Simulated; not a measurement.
Crystal: CuO (Tenorite).

```xyz
4
Lattice="2.3418 -1.7113 0.0000 2.3418 1.7113 0.0000 -0.8500 0.0000 5.0579" Properties=species:S:1:pos:R:3 pbc="T T T"
Cu    0.7459   -0.8557    2.5289
Cu    1.1709    0.8557    0.0000
O     1.7043    0.2793    3.7934
O     2.1293   -0.2793    1.2645
```

A run of the program on this cell left the log below. Logs are shortened: lines on timing, memory, paths and dates and some standing lists are left out, and cuts for length are marked.

```text
Warning: RAYON_NUM_THREADS=2 ignored (pool sized by the plan → 2); use --threads N
Engine: dft, aarch64-unknown-linux-gnu
Pseudopotentials: kind: paw
Pseudopotential: Cu, paw, valence charge 19, recommended cutoff 420 eV (normal), Cu.paw
Pseudopotential: O, paw, valence charge 6, recommended cutoff 420 eV (normal), O.paw
Functional definition: PBE
  parameter kappa = 0.804
  parameter beta = 0.06672455060314922
  exchange = pbe_x(kappa = kappa, mu = beta*pi^2/3)
  correlation = pbe_c(beta = beta)
Crystal: 4 atoms, lattice volume = 40.540 Å³
Basis set: ecut = 420 eV, 787 PW (Γ), exchange–correlation on 40×40×72 points (8 copies of the dense FFT grid, shifted against one another)
Bands: 30, of which v1, the nominal top of the filled ones, is band 25 counted from 1 (24 counted from 0)
Symmetry: 4 space group operations
Space group: C2/c (ITA 15), of the structure as read, at distance tolerance 3.4e-5 Å
k-points: 60 of 196
Non-local potential: Cu, projectors of the file, l = 0: 3, l = 1: 2, l = 2: 3, l = 3: 1
Non-local potential: O, projectors of the file, l = 0: 2, l = 1: 2, l = 2: 1
PAW form: soft (Blöchl's): semilocal exchange-correlation on the pseudo side does not see the compensation charge
PAW one-centre angular grid: Cu, 590 points (default); XC on 64 Gauss nodes
PAW one-centre angular grid: O, 110 points (default); XC on 64 Gauss nodes
Initial density: superposition of atomic densities (neutral atoms: chi_scale 0, normalization atom), corrected by the library's trained network
Initial wavefunctions: pseudopotential atomic-orbital guess
Functional: x = pbe(κ = 0.804, μ = 0.2195149727645171), c = pbe(β = 0.06672455060314922)
SCF iter   1: F=—  HF=-14382.361397 eV  |F-HF|=—  |Δ(HF+E_count)|=         —  Δρ=4.86e-3  dr2=2.34e-3  ethr=1.77e-3  ⟨swp⟩=5.8  Hψ=6283  notcnv=0
preconditioner: auto → Kerker (q_TF=auto, 2.825 Å⁻¹)  [metal: Δε(μ)=0.034 eV  Ē_g=11.257 eV  σ=0.050 eV  W_gap=0.17  n_scr=20 (ndim 8)  ℏωp=34.0 eV  f_vac=0.000  D(μ)=2.33/eV (n_scr^D=26)]
SCF iter   2: F=—  HF=-14382.360929 eV  |F-HF|=—  |Δ(HF+E_count)|=   4.68e-4  Δρ=2.39e-3  dr2=7.16e-4  ethr=4.69e-6  ⟨swp⟩=2.0  Hψ=3289  notcnv=0
SCF iter   3: F=—  HF=-14382.360793 eV  |F-HF|=—  |Δ(HF+E_count)|=   1.35e-4  Δρ=4.00e-4  dr2=5.08e-5  ethr=1.43e-6  ⟨swp⟩=2.9  Hψ=2732  notcnv=0
SCF iter   4: F=—  HF=-14382.360809 eV  |F-HF|=—  |Δ(HF+E_count)|=   1.56e-5  Δρ=1.34e-4  dr2=6.47e-6  ethr=1.02e-7  ⟨swp⟩=2.0  Hψ=2824  notcnv=0
SCF iter   5: F=—  HF=-14382.360810 eV  |F-HF|=—  |Δ(HF+E_count)|=   1.12e-6  Δρ=4.82e-5  dr2=6.66e-7  ethr=1.29e-8  ⟨swp⟩=2.2  Hψ=2835  notcnv=0
SCF iter   6: F=—  HF=-14382.360810 eV  |F-HF|=—  |Δ(HF+E_count)|=   2.60e-7  Δρ=3.06e-5  dr2=2.43e-7  ethr=2.00e-10  ⟨swp⟩=5.1  Hψ=7668  notcnv=0
SCF iter   7: F=-14382.360810 eV  HF=-14382.360810 eV  |F-HF|=9.33e-9  |Δ(HF+E_count)|=   8.30e-8  Δρ=7.82e-6  dr2=1.30e-8  ethr=2.00e-10  ⟨swp⟩=4.7  Hψ=6898  notcnv=0
SCF 1 converged in 7 iterations: F = -14382.360810 eV  dr2 = 1.30e-8
  greatest PAW one-centre occupation: 1.000 electrons in one spin orbital (limit 2), on the Cu atom at site 1 (counted from 0), in its partial waves of l = 0
SCF converged after 7 iterations
Free energy (F): -14382.360810 eV
Harris-Foulkes:  -14382.360810 eV  (|F-HF|=9.33e-9)
Internal energy: -14382.342388 eV  (E = F + TS)
E sigma→0 (E₀):  -14382.351599 eV
Entropy (-TS):   -0.018422 eV (-4.606 meV/atom)
Fermi energy:    12.262962 eV
--- Per-component energies (eV) ---
  E_band       = -854.220310
  E_kinetic    = 943.193062
  E_local      = -9663.290640  (includes V_loc(G=0)·N_el)
  E_nonlocal   = 879.167374
  E_hartree    = 4186.656195
  E_xc         = -323.944275
  E_vxc        = -415.867285  (∫ρ·V_xc dr)
  E_paw        = -3639.801740  (= ΣΔE_a)
  E_vpaw       = -970.741027  (= ΣTr[D̂ρ^β])
  E_aug_tail   = 0.005569  (compensation charges beyond the density's cutoff)
  E_ewald      = -6764.327933
  E_smearing   = -0.018422  (= −TS)
  E_closure    = -0.000000  (closes the sum)
  Σ components = -14382.360810   (vs F -14382.360810, Δ=0.00e0)
--- Forces (eV/Å), atoms counted from 1 ---
  atom   1  Cu     0.00000000     0.00000000     0.00000000
  atom   2  Cu     0.00000000    -0.00000000     0.00000000
  atom   3  O      0.00000000    -0.28343389    -0.00000000
  atom   4  O     -0.00000000     0.28343389     0.00000000
  max |Σ_I F_I| component: 1.89e-29 eV/Å
--- Stress (GPa, compression-positive) ---
        5.477046      -0.000000      -1.097171
       -0.000000       6.960894       0.000000
       -1.097165       0.000000       4.812934
  P = ⅓ Tr σ = 5.7503 GPa (57.503 kbar)
--- Band table (eV; the first three rows and the last of 60) ---
  k-point 0: bands = ["-100.3341", "-100.3335", "-57.8714", "-57.8708", "-57.8340", "-57.8257", "-57.4236", "-57.4232", "-7.7300", "-6.3931", "4.0457", "6.6603", "7.0581", "8.9332", "9.1099", "9.1167", "9.1788", "9.2744", "9.5471", "9.6358", "9.8664", "10.0359", "10.0972", "10.5932", "12.4599", "13.1973", "13.9442", "18.2490", "20.3784", "25.5742"]
  k-point 1: bands = ["-100.3341", "-100.3336", "-57.8712", "-57.8709", "-57.8328", "-57.8270", "-57.4236", "-57.4233", "-7.5633", "-6.6256", "4.6311", "6.7849", "7.0977", "7.9902", "8.4613", "8.5362", "9.3322", "9.5111", "9.7622", "9.7882", "9.9661", "10.2186", "10.4541", "10.4570", "12.4098", "12.9613", "14.7299", "17.4655", "21.5915", "25.6022"]
  k-point 2: bands = ["-100.3338", "-100.3338", "-57.8710", "-57.8710", "-57.8299", "-57.8299", "-57.4234", "-57.4234", "-7.1263", "-7.1263", "6.1283", "6.1283", "7.0544", "7.0544", "8.1859", "8.1859", "9.5152", "9.5152", "9.8521", "9.8521", "10.0303", "10.0303", "10.7298", "10.7298", "12.4970", "12.4970", "16.1574", "16.1574", "23.9044", "23.9044"]
  k-point 59: bands = ["-100.3325", "-100.3325", "-57.8827", "-57.8827", "-57.8299", "-57.8299", "-57.4314", "-57.4314", "-6.2897", "-6.2897", "5.7332", "5.7332", "6.4883", "6.4883", "7.1827", "7.1827", "9.6151", "9.6151", "9.9739", "9.9739", "10.5277", "10.5277", "10.8533", "10.8533", "11.9350", "11.9350", "17.6847", "17.6847", "21.2464", "21.2464"]
```

Task: What input gives this log?

Result: Single point with PBE, no spin polarisation. The files as run (others can give the same):

input.yaml
```yaml
crystal:
  lattice:
    - [2.34185, -1.7113, 0.0]
    - [2.34185, 1.7113, 0.0]
    - [-0.8500274268, 0.0, 5.0578693947]
  atoms:
    - { symbol: Cu, position: [0.5, 0.0, 0.5] }
    - { symbol: Cu, position: [0.0, 0.5, 0.0] }
    - { symbol: O, position: [0.4184, 0.5816, 0.75] }
    - { symbol: O, position: [0.5816, 0.4184, 0.25] }
hamiltonian:
  xc: pbe
  pseudopotentials: { kind: paw }
kpoints:
  mp_grid: { grid: [7, 7, 4] }
scf:
  occupations: { method: fermi_dirac, width: 0.05 }
output:
  forces: true
  stress: true
  eigenvalues: true
```

Potentials or basis: built-in PAW.
Command:
```bash
$ dft run input.yaml --threads 2 --pin off --max-ram 5120MiB --backend cpu --events-out ev --progress --plain --runs-dir out
```

Caveat: the pressure holds a Pulay correction of +0.7 GPa for the finite cutoff; the run has no spin polarisation; semilocal functionals often make such compounds metallic where correlation or magnetic order opens a gap, which also shifts bond lengths.

A run of the PBE single point behind this (4 atoms in its input) needed 2.1 s on 2 threads of Intel Xeon Platinum 8259CL (Skylake/Cascade Lake), with a peak memory of 0.41 GiB. The host was shared, so the time is rough. The program was a development build.
